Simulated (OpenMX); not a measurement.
# Ba (Im-3m) in OpenMX: a series of runs

One crystal, Ba, is run at these levels: PBE, PBE+D3; tasks: single point.

Program: OpenMX 3.8.5. These are calculated values, not measurements. Logs are shortened: lines on timing, memory, paths and dates and some standing lists are left out, and cuts for length are marked.

**1. The crystal as given**

The structure is cubic, space group Im-3m (No. 229). The conventional cell has a = 5.013 Å, b = 5.013 Å, c = 5.013 Å, α = 90.00°, β = 90.00°, γ = 90.00°. Ba (site symmetry m-3m) has 8 Ba at 4.34 Å as nearest neighbours.

**2. Single point, PBE**

run.py reads:

```python
from ase.io import read
from ase.calculators.openmx import OpenMX

atoms = read('Ba.xyz')

def calculator():
    omx = OpenMX(
        label='Ba',
        command='openmx',
        nohup=True,
        xc='GGA-PBE',
        kpts=(7, 7, 7),
        system_currentdirectory='./',
        data_path='./DFT_DATA13',
        level_of_fileout=1,
        definition_of_atomic_species=[['Ba', 'Ba10.0-s3p2d2', 'Ba_PBE13']],
        atoms_speciesandcoordinates_unit='Ang',
        atoms_speciesandcoordinates=[['1', 'Ba', '0', '0', '0', 5.0, 5.0]],
        scf_spinpolarization='off',
        scf_electronictemperature=580.226,
        scf_energycutoff=300.0,
        scf_maxiter=100,
        scf_eigenvaluesolver='band',
        scf_mixing_type='rmm-diisk',
        scf_init_mixing_weight=0.05,
        scf_min_mixing_weight=0.001,
        scf_max_mixing_weight=0.3,
        scf_mixing_history=25,
        scf_mixing_startpulay=8,
        scf_criterion=1e-08,
    )
    return omx

atoms.calc = calculator()
print('stress_eV_A3', atoms.get_stress().round(8).tolist())
print('forces_eV_A', atoms.get_forces().round(6).tolist())
print('energy_eV', round(atoms.get_potential_energy(), 6))
```

Ba.xyz reads:

```xyz
1
Lattice="-2.5065000000 2.5065000000 2.5065000000 2.5065000000 -2.5065000000 2.5065000000 2.5065000000 2.5065000000 -2.5065000000" Properties=species:S:1:pos:R:3 pbc="T T T"
Ba     0.0000000000      0.0000000000      0.0000000000
```

Potentials or basis: OpenMX 2013 PBE set, Ba10.0-s3p2d2, grid cutoff 300 Ry.

The run is started by

```sh
$ python run.py > run.log
```

The program printed:

```text
Required cutoff energy (Ryd) for 3D-grids = 300.0000
      Used cutoff energy (Ryd) for 3D-grids = 285.0635, 285.0635, 285.0635
  Num. of grids of a-, b-, and c-axes = 36, 36, 36

  Num.Grid1.    36
  Num.Grid2.    36
  Num.Grid3.    36

  Cell_Volume =    425.069188099766 (Bohr^3)
  GridVol     =      0.009110707907 (Bohr^3)
  Cell vectors (bohr) of the grid cell (gtv)
    gtv_a = -0.131572171955,  0.131572171955,  0.131572171955
    gtv_b =  0.131572171955, -0.131572171955,  0.131572171955
    gtv_c =  0.131572171955,  0.131572171955, -0.131572171955
    |gtv_a| =  0.227889686688
    |gtv_b| =  0.227889686688
    |gtv_c| =  0.227889686688

***********************************************************

***********************************************************
                  SCF history at MD= 1
***********************************************************

   SCF=   1  NormRD=  1.000000000000  Uele= -6.943086305634
   SCF=   2  NormRD=  0.096104067767  Uele= -6.941491593549
   SCF=   3  NormRD=  0.091464173050  Uele= -6.940163764400
   SCF=   4  NormRD=  0.065248361709  Uele= -6.932657503938
   SCF=   5  NormRD=  0.046596829614  Uele= -6.927549385649
   SCF=   6  NormRD=  0.033311961961  Uele= -6.924060292878
   SCF=   7  NormRD=  0.023839228217  Uele= -6.921669331764
   SCF=   8  NormRD=  0.017077525581  Uele= -6.920026264457
   SCF=   9  NormRD=  0.000519276848  Uele= -6.916253603164
   SCF=  10  NormRD=  0.000031711882  Uele= -6.916314533662
   SCF=  11  NormRD=  0.000002407102  Uele= -6.916346291721
   SCF=  12  NormRD=  0.000000079824  Uele= -6.916347333208
   SCF=  13  NormRD=  0.000000014457  Uele= -6.916347314036
   SCF=  14  NormRD=  0.000000001790  Uele= -6.916347308718

***********************************************************
        Total energy (Hartree) at MD = 1
***********************************************************

  Uele.         -6.916347308718

  Ukin.          6.373360211586
  UH0.        -261.449430797473
  UH1.           0.000680584435
  Una.          -9.812314185562
  Unl.           1.599329466072
  Uxc0.         -2.745891358773
  Uxc1.         -2.745891358773
  Ucore.       241.809789078361
  Uhub.          0.000000000000
  Ucs.           0.000000000000
  Uzs.           0.000000000000
  Uzo.           0.000000000000
  Uef.           0.000000000000
  UvdW           0.000000000000
  Utot.        -26.970368360128

  Note:
[... 19 lines left out ...]
  (see also PRB 72, 045121(2005) for the energy contributions)

  Chemical potential (Hartree)      -0.167279444200

***********************************************************
           Eigenvalues (Hartree) of SCF KS-eq.
***********************************************************

   Chemical Potential (Hatree) =  -0.16727944419955
   Number of States            =  10.00000000000000
   Eigenvalues
              Up-spin           Down-spin

   kloop=0
   k1=  -0.42857 k2=  -0.42857 k3=  -0.42857

    1   -1.21973948930598  -1.21973948930598
    2   -0.68614948904955  -0.68614948904955
    3   -0.68614943885845  -0.68614943885845
    4   -0.68196057506785  -0.68196057506785
    5   -0.17358339443392  -0.17358339443392
    6   -0.17358334782803  -0.17358334782803
    7   -0.09551642037846  -0.09551642037846
    8   -0.03072202215135  -0.03072202215135
    9   -0.03072107693120  -0.03072107693120
   10    0.04748799260020   0.04748799260020
   11    0.05604538819044   0.05604538819044
   12    0.05604667218395   0.05604667218395
   [... 7 higher levels ...]

   kloop=1
   k1=  -0.42857 k2=  -0.42857 k3=  -0.28571

    1   -1.22022918924224  -1.22022918924224
    2   -0.68843336774088  -0.68843336774088
    3   -0.68389672357688  -0.68389672357688
    4   -0.67795620351240  -0.67795620351240
    5   -0.16953496857896  -0.16953496857896
    6   -0.15173513633300  -0.15173513633300
    7   -0.13181004076554  -0.13181004076554
    8   -0.06607118398766  -0.06607118398766
    9   -0.02224864086195  -0.02224864086195
   10    0.04720625479084   0.04720625479084
   11    0.05165171092799   0.05165171092799
   12    0.10968459433805   0.10968459433805
   [... 7 higher levels ...]

   [... 169 further k-points ...]

   kloop=171
   k1=   0.00000 k2=  -0.00000 k3=   0.00000

    1   -1.22234714191780  -1.22234714191780
    2   -0.67419529428889  -0.67419529428889
    3   -0.67419528596693  -0.67419528596693
    4   -0.67412279831983  -0.67412279831983
    5   -0.26553360093485  -0.26553360093485
    6   -0.09842561294934  -0.09842561294934
    7   -0.09790965591747  -0.09790965591747
    8   -0.09790965393622  -0.09790965393622
    9   -0.04671665279950  -0.04671665279950
   10   -0.04671665020215  -0.04671665020215
   11    0.41766293356934   0.41766293356934
   12    0.41766316249242   0.41766316249242
   [... 7 higher levels ...]

***********************************************************
                   Mulliken populations
***********************************************************

  Total spin moment (muB)   0.000000000

                    Up spin      Down spin     Sum           Diff
      1   Ba      5.000000000  5.000000000  10.000000000   0.000000000

 Sum of MulP: up   =     5.00000 down          =     5.00000
              total=    10.00000 ideal(neutral)=    10.00000

  Decomposed Mulliken populations

    1   Ba          Up spin      Down spin     Sum           Diff
            multiple
  s           0    1.003686929  1.003686929   2.007373858   0.000000000
   sum over m      1.003686929  1.003686929   2.007373858   0.000000000
  s           1    0.389648485  0.389648485   0.779296969   0.000000000
   sum over m      0.389648485  0.389648485   0.779296969   0.000000000
  s           2    0.000345177  0.000345177   0.000690354   0.000000000
   sum over m      0.000345177  0.000345177   0.000690354   0.000000000
   sum over m+mul  1.393680591  1.393680591   2.787361181   0.000000000
  px          0    1.002895881  1.002895881   2.005791763   0.000000000
  py          0    1.002895884  1.002895884   2.005791768   0.000000000
  pz          0    1.002895871  1.002895871   2.005791741   0.000000000
   sum over m      3.008687636  3.008687636   6.017375272   0.000000000
  px          1    0.045465336  0.045465336   0.090930672   0.000000000
  py          1    0.045465306  0.045465306   0.090930612   0.000000000
  pz          1    0.045465264  0.045465264   0.090930529   0.000000000
   sum over m      0.136395906  0.136395906   0.272791813   0.000000000
   sum over m+mul  3.145083542  3.145083542   6.290167084   0.000000000
  d3z^2-r^2   0    0.133496310  0.133496310   0.266992621   0.000000000
  dx^2-y^2    0    0.133496374  0.133496374   0.266992747   0.000000000
  dxy         0    0.067008472  0.067008472   0.134016943   0.000000000
  dxz         0    0.067008514  0.067008514   0.134017028   0.000000000
  dyz         0    0.067008607  0.067008607   0.134017213   0.000000000
   sum over m      0.468018276  0.468018276   0.936036552   0.000000000
  d3z^2-r^2   1    0.000219319  0.000219319   0.000438639   0.000000000
  dx^2-y^2    1    0.000219243  0.000219243   0.000438486   0.000000000
  dxy         1   -0.002406990 -0.002406990  -0.004813981   0.000000000
  dxz         1   -0.002406991 -0.002406991  -0.004813982   0.000000000
  dyz         1   -0.002406990 -0.002406990  -0.004813980   0.000000000
   sum over m     -0.006782409 -0.006782409  -0.013564818   0.000000000
   sum over m+mul  0.461235867  0.461235867   0.922471735   0.000000000

***********************************************************
       xyz-coordinates (Ang) and forces (Hartree/Bohr)
***********************************************************

<coordinates.forces
  1
    1    Ba     0.00000   0.00000   0.00000  -0.000000000000 -0.000000000000  0.000000000000
coordinates.forces>

***********************************************************
       Fractional coordinates of the final structure
***********************************************************

     1     Ba     0.00000000000000   0.00000000000000   0.00000000000000
```

Wall time 31 s (1 thread of AMD EPYC 9R45 (Zen 5), shared host); peak memory 0.64 GiB.

Results:

* Free energy: -733.9160 eV
* Pressure: 0.2 GPa
* Band gap on the k mesh: none (metal or under the smearing width)

Caveat: the basis of atomic orbitals isn't converged, which shifts pressures, moduli and gaps. The run has no spin-orbit coupling, so splittings on Ba are missing.

**3. Single point, PBE+D3**

Changes to run.py since step 2:

```diff
@@ -2,2 +2,4 @@
 from ase.calculators.openmx import OpenMX
+from ase.calculators.mixing import SumCalculator
+from dftd3.ase import DFTD3
 
@@ -31,3 +33,3 @@
     )
-    return omx
+    return SumCalculator([omx, DFTD3(method='pbe', damping='d3zero')])
 
@@ -37 +39,2 @@
 print('energy_eV', round(atoms.get_potential_energy(), 6))
+print('dispersion_eV', round(atoms.calc.mixer.calcs[1].get_potential_energy(atoms), 6))
```

Ba.xyz is that of step 2.

Potentials or basis: OpenMX 2013 PBE set, Ba10.0-s3p2d2, grid cutoff 300 Ry.

The run is started by

```sh
$ python run.py > run.log
```

It took 31 s on 1 thread of AMD EPYC 9R45 (Zen 5), shared host; peak memory 0.64 GiB.

Results (log left out):

| Property | Result |
| --- | --- |
| Free energy | -734.0322 eV |
| Pressure | -0.1 GPa |
| Band gap on the k mesh | none (metal or under the smearing width) |
| Dispersion energy per atom | -0.116 eV |

Levels at points of the mesh, in eV from the Fermi level:
```tsv
k point	band 2	band 3	band 4	band 5	band 6	band 7	band 8	band 9
(0.00, 0.00, 0.00)	-13.79	-13.79	-13.79	-2.67	1.87	1.89	1.89	3.28
```

Caveat: the basis of atomic orbitals isn't converged, which shifts pressures, moduli and gaps; pairwise dispersion overbinds metals, which lowers pressure and volume. Spin-orbit coupling is left out, which matters for the levels of Ba.
